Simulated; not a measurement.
# Structure relaxation of Mn3C

Method: DFT PBE, scalar-relativistic, plane waves, PAW.

The start is a database structure of Mn3C, space group Pnma (No. 62).

Input of the last, converged step (default PAW datasets):

```yaml
crystal:
  lattice:
    - [4.939463, 0.0, 0.0]
    - [0.0, 6.704204, 0.0]
    - [0.0, 0.0, 4.436684]
  atoms:
    - { symbol: Mn, position: [0.685429, 0.065845, 0.342108] }
    - { symbol: Mn, position: [0.185429, 0.434155, 0.157892] }
    - { symbol: Mn, position: [0.314571, 0.565845, 0.657892] }
    - { symbol: Mn, position: [0.814571, 0.934155, 0.842108] }
    - { symbol: Mn, position: [0.314571, 0.934155, 0.657892] }
    - { symbol: Mn, position: [0.814571, 0.565845, 0.842108] }
    - { symbol: Mn, position: [0.685429, 0.434155, 0.342108] }
    - { symbol: Mn, position: [0.185429, 0.065845, 0.157892] }
    - { symbol: Mn, position: [0.531403, 0.25, 0.839561], spin: 0.52 }
    - { symbol: Mn, position: [0.031403, 0.25, 0.660439], spin: 0.52 }
    - { symbol: Mn, position: [0.468597, 0.75, 0.160439], spin: 0.52 }
    - { symbol: Mn, position: [0.968597, 0.75, 0.339561], spin: 0.52 }
    - { symbol: C, position: [0.878413, 0.25, 0.065613] }
    - { symbol: C, position: [0.378413, 0.25, 0.434387] }
    - { symbol: C, position: [0.121587, 0.75, 0.934387] }
    - { symbol: C, position: [0.621587, 0.75, 0.565613] }
basis:
  ecutwfc: 420
kpoints:
  mp_grid: { grid: [8, 6, 8] }
hamiltonian:
  xc: pbe
scf:
  occupations: { method: gaussian, width: 0.1 }
output:
  forces: true
  stress: true
  eigenvalues: true
  populations: true
  write_density: true
  write_potential: true
  elf: true
  volumetric_format: npy
magnetization:
  spin_polarized: true
relax:
  adjacent_minimum: "off"
  f_tol: 0.01
  max_steps: 80
  cell: { stress_tol: 0.05 }
```

Launched as:

```bash
dft run input.yaml --threads 4 --pin off --max-ram 10240MiB --backend cpu --events-out ev --progress --plain --runs-dir out
```

It took 7.3 min on 4 threads of Intel(R) Xeon(R) 6975P-C (Granite Rapids), with other jobs on the host, peak memory 2.6 GiB.

The program printed at the end:

```
--- Stress (GPa, compression-positive) ---
        0.001296       0.000000       0.000000
        0.000000      -0.023549       0.000000
        0.000000       0.000000       0.011135
  P = ⅓ Tr σ = -0.0037 GPa (-0.037 kbar)
  k-point 0 ↑: bands = ["-59.1435", "-59.0834", "-59.0545", "-59.0318", "-59.0295", "-59.0251", "-59.0170", "-59.0017", "-58.9996", "-58.9868", "-58.9843", "-58.9841", "-28.1870", "-28.1216", "-28.1178", "-28.0963", "-28.0291", "-28.0258", "-27.9812", "-27.9812", "-27.9780", "-27.9685", "-27.9409", "-27.9181", "-27.9113", "-27.9104", "-27.8827", "-27.8667", "-27.8291", "-27.8074", "-27.7765", "-27.7671", "-27.7623", "-27.7621", "-27.7056", "-27.7051", "-27.6670", "-27.6538", "-27.6482", "-27.6436", "-27.6126", "-27.6004", "-27.5969", "-27.5863", "-27.5699", "-27.5673", "-27.5431", "-27.4922", "6.5615", "7.7490", "8.6171", "8.9108", "12.7554", "13.4138", "13.7237", "14.1813", "14.5565", "14.8159", "14.8602", "15.1080", "15.2626", "15.2869", "15.5029", "15.8171", "15.8717", "16.7202", "16.7724", "16.9749", "17.0005", "17.0037", "17.0847", "17.3367", "17.4804", "17.5177", "17.9084", "17.9999", "18.2652", "18.2826", "18.3085", "18.3838", "18.4713", "18.5385", "18.8138", "18.8265", "18.8997", "18.9676", "18.9782", "18.9791", "19.2525", "19.2725", "19.3594", "19.5380", "19.8274", "19.8388", "19.8421", "19.8484", "19.8834", "19.8926", "19.9695", "20.0501", "20.2420", "20.4594", "20.5983", "20.6065", "20.9480", "21.2740", "21.3073", "21.3471", "21.3854", "21.5386", "21.6238", "21.6722", "21.6875", "21.8120", "21.8809", "22.3587", "22.5013", "22.7418", "23.0532"]
  k-point 1 ↑: bands = ["-59.1399", "-59.0808", "-59.0530", "-59.0393", "-59.0287", "-59.0236", "-59.0149", "-59.0085", "-58.9969", "-58.9889", "-58.9836", "-58.9832", "-28.1780", "-28.1289", "-28.1161", "-28.1099", "-28.0305", "-28.0061", "-28.0040", "-27.9939", "-27.9713", "-27.9664", "-27.9314", "-27.9252", "-27.9107", "-27.8806", "-27.8793", "-27.8695", "-27.8344", "-27.7948", "-27.7832", "-27.7714", "-27.7565", "-27.7421", "-27.7056", "-27.7045", "-27.6726", "-27.6551", "-27.6465", "-27.6456", "-27.6163", "-27.6071", "-27.5969", "-27.5891", "-27.5719", "-27.5665", "-27.5570", "-27.4947", "6.6497", "7.7890", "8.5983", "8.8377", "12.8029", "13.4613", "13.6028", "14.2339", "14.6347", "14.7364", "14.8416", "14.9341", "15.2970", "15.4325", "15.4490", "15.5308", "16.0062", "16.6139", "16.7497", "17.0434", "17.1130", "17.1549", "17.1947", "17.2761", "17.4677", "17.5369", "17.8652", "17.8893", "18.1035", "18.1312", "18.2725", "18.3361", "18.3611", "18.6990", "18.7480", "18.8178", "18.8479", "19.0342", "19.1511", "19.2007", "19.2093", "19.2177", "19.3123", "19.5505", "19.7587", "19.7842", "19.8707", "19.8819", "19.8828", "19.9381", "20.0339", "20.1466", "20.1756", "20.5486", "20.6351", "20.6554", "20.9345", "21.2246", "21.3768", "21.3981", "21.4821", "21.5306", "21.6025", "21.6571", "21.6901", "21.7515", "21.7891", "22.0043", "22.2896", "23.2576", "23.3850"]
  k-point 2 ↑: bands = ["-59.1296", "-59.0734", "-59.0545", "-59.0489", "-59.0298", "-59.0197", "-59.0195", "-59.0112", "-58.9973", "-58.9928", "-58.9826", "-58.9823", "-28.1590", "-28.1367", "-28.1346", "-28.1084", "-28.0432", "-28.0193", "-28.0074", "-27.9925", "-27.9735", "-27.9644", "-27.9463", "-27.9116", "-27.8980", "-27.8696", "-27.8485", "-27.8377", "-27.8337", "-27.7796", "-27.7722", "-27.7680", "-27.7437", "-27.7355", "-27.7095", "-27.7042", "-27.6873", "-27.6573", "-27.6551", "-27.6417", "-27.6265", "-27.6231", "-27.6013", "-27.5975", "-27.5902", "-27.5774", "-27.5579", "-27.5020", "6.9028", "7.8969", "8.5387", "8.6173", "12.9487", "13.5062", "13.5982", "14.1436", "14.4153", "14.5423", "14.8491", "14.9132", "15.2711", "15.3014", "15.4811", "15.5444", "16.1745", "16.5261", "16.7154", "17.1294", "17.1301", "17.3375", "17.4139", "17.4252", "17.4423", "17.4450", "17.6987", "17.7875", "17.8703", "17.9287", "17.9963", "18.2397", "18.2539", "18.7297", "18.7799", "18.9298", "18.9401", "18.9761", "19.0425", "19.1944", "19.3324", "19.3861", "19.4248", "19.4421", "19.6940", "19.7511", "19.8313", "19.8719", "19.9898", "20.1273", "20.1980", "20.2439", "20.4378", "20.5116", "20.6992", "20.7798", "21.0944", "21.1283", "21.2474", "21.2830", "21.4534", "21.5498", "21.5558", "21.6021", "21.6719", "21.7085", "21.9285", "22.0336", "22.1206", "23.0690", "23.3214"]
  k-point 99 ↓: bands = ["-59.0648", "-59.0648", "-59.0648", "-59.0648", "-59.0363", "-59.0363", "-59.0363", "-59.0363", "-58.9845", "-58.9845", "-58.9845", "-58.9845", "-28.0929", "-28.0929", "-28.0929", "-28.0929", "-28.0116", "-28.0116", "-28.0116", "-28.0116", "-27.9423", "-27.9423", "-27.9423", "-27.9423", "-27.9035", "-27.9035", "-27.9035", "-27.9035", "-27.7676", "-27.7676", "-27.7676", "-27.7676", "-27.6993", "-27.6993", "-27.6993", "-27.6993", "-27.6743", "-27.6743", "-27.6743", "-27.6743", "-27.6417", "-27.6417", "-27.6417", "-27.6417", "-27.5722", "-27.5722", "-27.5722", "-27.5722", "8.1205", "8.1205", "8.1205", "8.1205", "13.1859", "13.1859", "13.1859", "13.1859", "14.5748", "14.5748", "14.5748", "14.5748", "15.6841", "15.6841", "15.6841", "15.6841", "16.7622", "16.7622", "16.7622", "16.7622", "16.8869", "16.8869", "16.8869", "16.8869", "17.5330", "17.5330", "17.5330", "17.5330", "18.0199", "18.0199", "18.0199", "18.0199", "18.3306", "18.3306", "18.3306", "18.3306", "19.0284", "19.0284", "19.0284", "19.0284", "19.2633", "19.2633", "19.2633", "19.2633", "20.3850", "20.3850", "20.3850", "20.3850", "20.6338", "20.6338", "20.6338", "20.6338", "20.7751", "20.7751", "20.7751", "20.7751", "21.1763", "21.1763", "21.1763", "21.1763", "21.3705", "21.3705", "21.3705", "21.3705", "21.6381", "21.6381", "21.6381", "21.6381", "22.7270", "22.7270", "22.7270"]
--- Relaxed structure (4 steps of the walk, 4 accepted, 1 SCFs on fresh bases) ---
  F+E_penalty+E_count = -47791.21747220 eV   max|allowed force component| = 2.486e-3 eV/Å   (the final SCF, on the basis selected at the relaxed cell)
  cell:  # Å, volume = 146.1962 Å³
    - [4.923226, 0.0, 0.0]
    - [0.0, 6.687764, 0.0]
    - [0.0, 0.0, 4.440230]
  atoms:
    - { symbol: Mn, position: [0.686128, 0.066090, 0.342932] }
    - { symbol: Mn, position: [0.186128, 0.433910, 0.157068] }
    - { symbol: Mn, position: [0.313872, 0.566090, 0.657068] }
    - { symbol: Mn, position: [0.813872, 0.933910, 0.842932] }
    - { symbol: Mn, position: [0.313872, 0.933910, 0.657068] }
    - { symbol: Mn, position: [0.813872, 0.566090, 0.842932] }
    - { symbol: Mn, position: [0.686128, 0.433910, 0.342932] }
    - { symbol: Mn, position: [0.186128, 0.066090, 0.157068] }
    - { symbol: Mn, position: [0.532037, 0.250000, 0.838981] }
    - { symbol: Mn, position: [0.032037, 0.250000, 0.661019] }
    - { symbol: Mn, position: [0.467963, 0.750000, 0.161019] }
    - { symbol: Mn, position: [0.967963, 0.750000, 0.338981] }
    - { symbol: C, position: [0.878022, 0.250000, 0.065325] }
    - { symbol: C, position: [0.378022, 0.250000, 0.434675] }
    - { symbol: C, position: [0.121978, 0.750000, 0.934675] }
    - { symbol: C, position: [0.621978, 0.750000, 0.565325] }
--- Löwdin populations: 16 sites ---
  site symbol q [e]    m [muB]
     0     Mn     14.5980     0.0000
     1     Mn     14.5980     0.0000
     2     Mn     14.5980     0.0000
     3     Mn     14.5980     0.0000
     4     Mn     14.5980     0.0000
     5     Mn     14.5980     0.0000
     6     Mn     14.5980     0.0000
     7     Mn     14.5980     0.0000
     8     Mn     14.6317     0.0000
     9     Mn     14.6317     0.0000
    10     Mn     14.6317     0.0000
    11     Mn     14.6317     0.0000
    12      C      4.7473     0.0000
    13      C      4.7473     0.0000
    14      C      4.7473     0.0000
    15      C      4.7473     0.0000
  spilling = 0.008672 (of n_electrons = 196.000000)
```

Absolute energies hang on the potentials; compare differences alone.

The result has space group Pnma (No. 62). Around Mn on Wyckoff site d (8 atoms of the primitive cell) lie 2 C at 1.98–1.99 Å; Mn on Wyckoff site c (4 atoms of the primitive cell) has 2 C at 1.95–1.98 Å; C has 6 Mn at 1.95–1.99 Å.

Against the elements it lies at -0.07 eV/atom. Formation energies are uncorrected and refer to the elements' standard structures at the same level.

For metals, differences of a few meV/atom aren't resolved.

Symmetry constrained the relaxation, so the result can be a saddle point.